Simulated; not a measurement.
# SnP (I4mm): a series of runs

Runs on SnP. Level: PBEsol+D4. Tasks: single point, equation of state.

All numbers are computed with an electronic-structure code; they aren't measurements. Logs are shortened: lines on timing, memory, paths and dates and some standing lists are left out, and cuts for length are marked.

### Step 1. The structure

Symmetry: I4mm, No. 107, tetragonal system. The conventional cell has a = 3.841 Å, b = 3.841 Å, c = 6.070 Å, α = 90.00°, β = 90.00°, γ = 90.00°. Sn (site symmetry 4mm) has 5 P at 2.61 to 2.75 Å as nearest neighbours. Around P (site symmetry 4mm) lie 5 Sn at 2.61 to 2.75 Å.

The cell comes from a database or a generator and needn't be the stable form of this composition.

### Step 2. Single point, PBEsol+D4, 21.04 Å³/atom (volume scaled by 0.94)

input.yaml reads:

```yaml
crystal:
  lattice:
    - [-1.8811406226, 1.8811406226, 2.9730841085]
    - [1.8811406226, -1.8811406226, 2.9730841085]
    - [1.8811406226, 1.8811406226, -2.9730841085]
  atoms:
    - { symbol: Sn, position: [0.0006089, 0.0006089, 0.0] }
    - { symbol: P, position: [0.5713921, 0.5713921, 0.0] }
kpoints:
  mp_grid: { grid: [10, 10, 10] }
scf:
  occupations: { method: fermi_dirac, width: 0.05 }
hamiltonian:
  xc: pbesol
  dispersion: d4
  pseudopotentials: { kind: all_electron, lapw: { basis_error: 0.001 } }
output:
  forces: true
  stress: true
  eigenvalues: true
```

Potentials or basis: all-electron LAPW, scalar-relativistic.

Run with:

```bash
dft run input.yaml --threads 1 --pin off --max-ram 3072MiB --backend cpu --events-out ev --progress --plain --runs-dir out
```

The program printed:

```text
Warning: RAYON_NUM_THREADS=1 ignored (pool sized by the plan → 1); use --threads N
LAPW: plane waves up to 7.934 Å⁻¹, error target 1.0e-3 eV per atom; small_component_spin mean_spin; P in spheres of 1.113 Å, 13 of its electrons in bands, Dirac shells []; Sn in spheres of 1.439 Å, 22 of its electrons in bands, Dirac shells [] (how accurate: hamiltonian.pseudopotentials.lapw.basis_error, Limitations)
Engine: dft, x86_64-unknown-linux-gnu
Pseudopotentials: kind: all_electron
Pseudopotential: Sn, LAPW, valence charge 22, lapw/all_electron/scalar/gaussian/Sn, Koelling and Harmon's equation, gaussian nucleus
Pseudopotential: P, LAPW, valence charge 13, lapw/all_electron/scalar/gaussian/P, Koelling and Harmon's equation, gaussian nucleus
Functional definition: PBEsol
  exchange = pbesol_x
  correlation = pbesol_c
Crystal: 2 atoms, lattice volume = 42.083 Å³
Basis set: ecut = 239.83794831807322 eV, 355 PW (Γ), FFT grids on a1+a3, a2+a3, a3, exchange–correlation at level 2
Bands: 22, of which v1, the nominal top of the filled ones, is band 18 counted from 1 (17 counted from 0)
Symmetry: 8 space group operations
Space group: I4mm (ITA 107), of the structure as read, at distance tolerance 3.5e-5 Å
k-points: 102 of 1000 (time reversal used)
Non-local potential: Sn, projectors of the file, none
Non-local potential: P, projectors of the file, none
Initial density: superposition of atomic densities (chi_scale 0.1, normalization cell, long waves kept (reshape's long-wave potential 0.00 eV rms))
Initial wavefunctions: plane waves of lowest kinetic energy (no species holds an atomic orbital)
Functional: x = pbesol(κ = 0.804, μ = 0.12345679012345678), c = pbesol(β = 0.046)
iter 1 solved again at ethr=1.68e-3 eV; its pass at ethr=1.00e-1 eV (dr2=5.87e-1 eV) is discarded
SCF iter   1: F=—  HF=-177309.189934 eV  |F-HF|=—  |Δ(HF+E_count)|=         —  Δρ=2.90e-2  dr2=5.88e-1  ethr=1.68e-3  ⟨swp⟩=2.0  Hψ=14859  notcnv=0
preconditioner: auto → Kerker (q_TF=auto, 2.646 Å⁻¹)  [metal: Δε(μ)=0.029 eV  Ē_g=18.128 eV  σ=0.050 eV  W_gap=0.14  n_scr=14 (ndim 8)  ℏωp=25.0 eV  f_vac=0.000  D(μ)=0.36/eV (n_scr^D=0)]
SCF iter   2: F=—  HF=-177309.035492 eV  |F-HF|=—  |Δ(HF+E_count)|=   1.54e-1  Δρ=1.71e-2  dr2=1.94e-1  ethr=1.68e-3  ⟨swp⟩=2.0  Hψ=6530  notcnv=0
SCF iter   3: F=—  HF=-177308.992733 eV  |F-HF|=—  |Δ(HF+E_count)|=   4.28e-2  Δρ=7.24e-3  dr2=3.60e-2  ethr=5.54e-4  ⟨swp⟩=2.0  Hψ=6528  notcnv=0
iter 4 solved again at ethr=4.71e-6 eV; its pass at ethr=1.03e-4 eV (dr2=1.65e-3 eV) is discarded
SCF iter   4: F=—  HF=-177308.987690 eV  |F-HF|=—  |Δ(HF+E_count)|=         —  Δρ=1.73e-3  dr2=1.64e-3  ethr=4.71e-6  ⟨swp⟩=2.0  Hψ=11082  notcnv=0
the basis was enlarged: its passes take 40.7 KiB over the memory plan, 1 of 1 planned eigensolver slots
SCF iter   5: F=—  HF=-177308.985980 eV  |F-HF|=—  |Δ(HF+E_count)|=   1.71e-3  Δρ=6.22e-4  dr2=1.61e-4  ethr=4.68e-6  ⟨swp⟩=2.0  Hψ=6085  notcnv=0
SCF iter   6: F=—  HF=-177308.986048 eV  |F-HF|=—  |Δ(HF+E_count)|=   6.74e-5  Δρ=2.28e-4  dr2=2.80e-5  ethr=4.61e-7  ⟨swp⟩=2.3  Hψ=6125  notcnv=0
SCF iter   7: F=—  HF=-177308.986058 eV  |F-HF|=—  |Δ(HF+E_count)|=   1.04e-5  Δρ=5.63e-5  dr2=2.45e-6  ethr=8.01e-8  ⟨swp⟩=3.0  Hψ=6378  notcnv=0
SCF iter   8: F=—  HF=-177308.986058 eV  |F-HF|=—  |Δ(HF+E_count)|=   6.48e-8  Δρ=2.29e-5  dr2=3.79e-7  ethr=7.00e-9  ⟨swp⟩=2.0  Hψ=6085  notcnv=0
SCF iter   9: F=-177308.986058 eV  HF=-177308.986058 eV  |F-HF|=3.15e-8  |Δ(HF+E_count)|=   1.26e-7  Δρ=9.74e-6  dr2=5.21e-8  ethr=1.08e-9  ⟨swp⟩=2.0  Hψ=6085  notcnv=0
SCF 1 converged in 9 iterations: F = -177308.986058 eV  dr2 = 5.21e-8
SCF converged after 9 iterations
Free energy (F): -177308.986058 eV
Harris-Foulkes:  -177308.986058 eV  (|F-HF|=3.15e-8)
Internal energy: -177308.982721 eV  (E = F + TS)
E sigma→0 (E₀):  -177308.984390 eV
Entropy (-TS):   -0.003337 eV (-1.668 meV/atom)
Fermi energy:    13.044646 eV
--- Per-component energies (eV) ---
  E_band       = -1633.118802
  E_kinetic    = 186018.153939
  E_xc         = -5038.777115
  E_electrostatic = -358287.846768  (all electrons and nuclei)
  E_disp       = -0.512778  (pairwise vdW)
  E_smearing   = -0.003337  (= −TS)
  E_closure    = 0.000000  (closes the sum)
  E_atoms      = -177298.401755  (free atoms, spherical and without spin; not in F)
  Σ components = -177308.986058   (vs F -177308.986058, Δ=0.00e0)
  Basis errors (estimates in eV, not in F): energy 4.2e-4 per atom: plane waves 3.7e-4 (2.1e-4 summed), levels above the bands 2.7e-57, relativity 9.3e-9, radial functions 4.3e-5, core shells 1.9e-8; eigenvalues (radial functions only) 1.1e-6; not estimated: angular momenta, meshes, grids; target (lapw.basis_error) 1.0e-3; muffin-tin radii P 1.113 Å, Sn 1.439 Å
--- Forces (eV/Å), atoms counted from 1 ---
  atom   1  Sn     0.00000000    -0.00000000     0.27055225
  atom   2  P     -0.00000000    -0.00000000    -0.27054827
  max |Σ_I F_I| component: 3.98e-6 eV/Å
--- Stress (GPa, compression-positive) ---
        1.916580       0.000000      -0.000000
        0.000000       1.916580       0.000000
       -0.000000       0.000000       0.949232
  P = ⅓ Tr σ = 1.5941 GPa (15.941 kbar)
--- Band table (eV; the first three rows and the last of 102) ---
  k-point 0: bands = ["-155.2121", "-116.4159", "-105.9616", "-105.9616", "-105.9438", "-72.2552", "-72.2552", "-72.2537", "-8.6435", "-8.6299", "-8.6186", "-8.6013", "-8.6013", "-0.6539", "11.3414", "11.3414", "11.3874", "11.8406", "16.8647", "17.6491", "17.6491", "18.0156"]
  k-point 1: bands = ["-155.2121", "-116.4159", "-105.9616", "-105.9616", "-105.9438", "-72.2552", "-72.2552", "-72.2537", "-8.6411", "-8.6234", "-8.6226", "-8.6036", "-8.5981", "-0.4610", "9.5987", "10.9706", "11.5036", "13.4439", "16.6052", "17.0227", "17.4560", "18.5253"]
  k-point 2: bands = ["-155.2121", "-116.4159", "-105.9616", "-105.9616", "-105.9438", "-72.2553", "-72.2553", "-72.2538", "-8.6456", "-8.6274", "-8.6108", "-8.6022", "-8.5897", "0.1141", "8.2410", "10.1731", "10.7092", "13.9123", "16.0390", "16.3296", "17.3011", "19.4918"]
  k-point 101: bands = ["-155.2121", "-116.4159", "-105.9616", "-105.9616", "-105.9437", "-72.2553", "-72.2553", "-72.2539", "-8.6920", "-8.6445", "-8.6058", "-8.5606", "-8.5606", "1.9266", "5.4917", "9.5751", "9.5751", "9.6026", "15.5187", "21.2637", "21.2990", "21.2990"]
```

It took 34 s on 1 thread of Intel Xeon at 2.70GHz, shared host; peak memory 0.38 GiB.

Results:

```
Free energy            : -177308.9861 eV
Pressure               : 1.6 GPa
Largest force          : 0.271 eV/Å
Band gap on the k mesh : none (metal or under the smearing width)
```

Caveat: pairwise dispersion overbinds metals, which lowers pressure and volume.

### Step 3. Single point, PBEsol+D4, 21.49 Å³/atom (volume scaled by 0.96)

Changes to input.yaml since step 2:

```diff
@@ -2,5 +2,5 @@
   lattice:
-    - [-1.8811406226, 1.8811406226, 2.9730841085]
-    - [1.8811406226, -1.8811406226, 2.9730841085]
-    - [1.8811406226, 1.8811406226, -2.9730841085]
+    - [-1.8943885283, 1.8943885283, 2.9940220104]
+    - [1.8943885283, -1.8943885283, 2.9940220104]
+    - [1.8943885283, 1.8943885283, -2.9940220104]
   atoms:
```

Potentials or basis: all-electron LAPW, scalar-relativistic.

Run with:

```bash
dft run input.yaml --threads 1 --pin off --max-ram 3072MiB --backend cpu --events-out ev --progress --plain --runs-dir out
```

It took 38 s on 1 thread of Intel Xeon at 2.70GHz, shared host; peak memory 0.38 GiB.

It converged, with:

| Property | Result |
| --- | --- |
| Free energy | -177308.9897 eV |
| Pressure | -0.2 GPa |
| Largest force | 0.209 eV/Å |
| Band gap on the k mesh | none (metal or under the smearing width) |

Caveat: pairwise dispersion overbinds metals, which lowers pressure and volume.

### Step 4. Single point, PBEsol+D4, 21.94 Å³/atom (volume scaled by 0.98)

Changes to input.yaml since step 3:

```diff
@@ -2,5 +2,5 @@
   lattice:
-    - [-1.8943885283, 1.8943885283, 2.9940220104]
-    - [1.8943885283, -1.8943885283, 2.9940220104]
-    - [1.8943885283, 1.8943885283, -2.9940220104]
+    - [-1.9074536896, 1.9074536896, 3.0146710905]
+    - [1.9074536896, -1.9074536896, 3.0146710905]
+    - [1.9074536896, 1.9074536896, -3.0146710905]
   atoms:
```

Run with:

```bash
dft run input.yaml --threads 1 --pin off --max-ram 3072MiB --backend cpu --events-out ev --progress --plain --runs-dir out
```

Wall time 39 s (1 thread of Intel Xeon at 2.70GHz, shared host); peak memory 0.38 GiB.

The run converged. Its results:

```yaml
Free_energy: -177308.9837 eV
Pressure: -1.9 GPa
Largest_force: 0.151 eV/Å
Band_gap_on_the_k_mesh: none (metal or under the smearing width)
```

Caveat: pairwise dispersion overbinds metals, which lowers pressure and volume.

### Step 5. Single point, PBEsol+D4, 22.38 Å³/atom

Changes to input.yaml since step 4:

```diff
@@ -2,5 +2,5 @@
   lattice:
-    - [-1.9074536896, 1.9074536896, 3.0146710905]
-    - [1.9074536896, -1.9074536896, 3.0146710905]
-    - [1.9074536896, 1.9074536896, -3.0146710905]
+    - [-1.9203422812, 1.9203422812, 3.0350411077]
+    - [1.9203422812, -1.9203422812, 3.0350411077]
+    - [1.9203422812, 1.9203422812, -3.0350411077]
   atoms:
```

Run with:

```bash
dft run input.yaml --threads 1 --pin off --max-ram 3072MiB --backend cpu --events-out ev --progress --plain --runs-dir out
```

Run time: 38 s. Hardware: 1 thread of Intel Xeon at 2.70GHz, shared host; peak memory 0.38 GiB.

Results (log left out):

| Quantity | Value |
| --- | --- |
| Free energy | -177308.9692 eV |
| Pressure | -3.3 GPa |
| Largest force | 0.096 eV/Å |
| Band gap on the k mesh | none (metal or under the smearing width) |

Caveat: pairwise dispersion overbinds metals, which lowers pressure and volume.

### Step 6. Single point, PBEsol+D4, 22.83 Å³/atom (volume scaled by 1.02)

Changes to input.yaml since step 5:

```diff
@@ -2,5 +2,5 @@
   lattice:
-    - [-1.9203422812, 1.9203422812, 3.0350411077]
-    - [1.9203422812, -1.9203422812, 3.0350411077]
-    - [1.9203422812, 1.9203422812, -3.0350411077]
+    - [-1.9330601504, 1.9330601504, 3.0551413035]
+    - [1.9330601504, -1.9330601504, 3.0551413035]
+    - [1.9330601504, 1.9330601504, -3.0551413035]
   atoms:
```

Potentials or basis: all-electron LAPW, scalar-relativistic.

Run with:

```bash
dft run input.yaml --threads 1 --pin off --max-ram 3072MiB --backend cpu --events-out ev --progress --plain --runs-dir out
```

Wall time 41 s (1 thread of Intel Xeon at 2.70GHz, shared host); peak memory 0.39 GiB.

The run converged. Its results:

```
Free energy            : -177308.9471 eV
Pressure               : -4.6 GPa
Largest force          : 0.044 eV/Å
Band gap on the k mesh : none (metal or under the smearing width)
```

Caveat: pairwise dispersion overbinds metals, which lowers pressure and volume.

### Step 7. Single point, PBEsol+D4, 23.28 Å³/atom (volume scaled by 1.04)

Changes to input.yaml since step 6:

```diff
@@ -2,5 +2,5 @@
   lattice:
-    - [-1.9330601504, 1.9330601504, 3.0551413035]
-    - [1.9330601504, -1.9330601504, 3.0551413035]
-    - [1.9330601504, 1.9330601504, -3.0551413035]
+    - [-1.9456128408, 1.9456128408, 3.0749804392]
+    - [1.9456128408, -1.9456128408, 3.0749804392]
+    - [1.9456128408, 1.9456128408, -3.0749804392]
   atoms:
```

Run with:

```bash
dft run input.yaml --threads 1 --pin off --max-ram 3072MiB --backend cpu --events-out ev --progress --plain --runs-dir out
```

It took 36 s on 1 thread of Intel Xeon at 2.70GHz, shared host; peak memory 0.38 GiB.

It converged, with:

```yaml
Free_energy: -177308.9183 eV
Pressure: -5.7 GPa
Largest_force: 0.005 eV/Å
Band_gap_on_the_k_mesh: none (metal or under the smearing width)
```

Caveat: pairwise dispersion overbinds metals, which lowers pressure and volume.

### Step 8. Single point, PBEsol+D4, 23.73 Å³/atom (volume scaled by 1.06)

Changes to input.yaml since step 7:

```diff
@@ -2,5 +2,5 @@
   lattice:
-    - [-1.9456128408, 1.9456128408, 3.0749804392]
-    - [1.9456128408, -1.9456128408, 3.0749804392]
-    - [1.9456128408, 1.9456128408, -3.0749804392]
+    - [-1.9580056134, 1.9580056134, 3.09456683]
+    - [1.9580056134, -1.9580056134, 3.09456683]
+    - [1.9580056134, 1.9580056134, -3.09456683]
   atoms:
```

Run with:

```bash
dft run input.yaml --threads 1 --pin off --max-ram 3072MiB --backend cpu --events-out ev --progress --plain --runs-dir out
```

It took 38 s on 1 thread of Intel Xeon at 2.70GHz, shared host; peak memory 0.38 GiB.

Results (log left out):

- Free energy: -177308.8835 eV
- Pressure: -6.7 GPa
- Largest force: 0.051 eV/Å
- Band gap on the k mesh: none (metal or under the smearing width)

Caveat: pairwise dispersion overbinds metals, which lowers pressure and volume.

### Step 9. Equation of state, PBEsol+D4

Potentials or basis: all-electron LAPW, scalar-relativistic.

This step only gathers the single runs of the series.

Results:

```yaml
Equilibrium_volume: 21.43 Å³/atom
Bulk_modulus_at_fixed_shape_and_positions: 84 GPa
Pressure_derivative_of_the_bulk_modulus: 4.8
```

Energy against volume, from the lowest point:
```tsv
volume (Å³/atom)	energy (meV/atom)
21.042	1.83
21.489	0.00
21.937	2.99
22.385	10.26
22.832	21.31
23.280	35.72
23.728	53.10
```

Caveat: the cell was scaled at fixed shape and fractional positions, which overstates the stiffness of a crystal with free parameters, most of all of layers and chains.
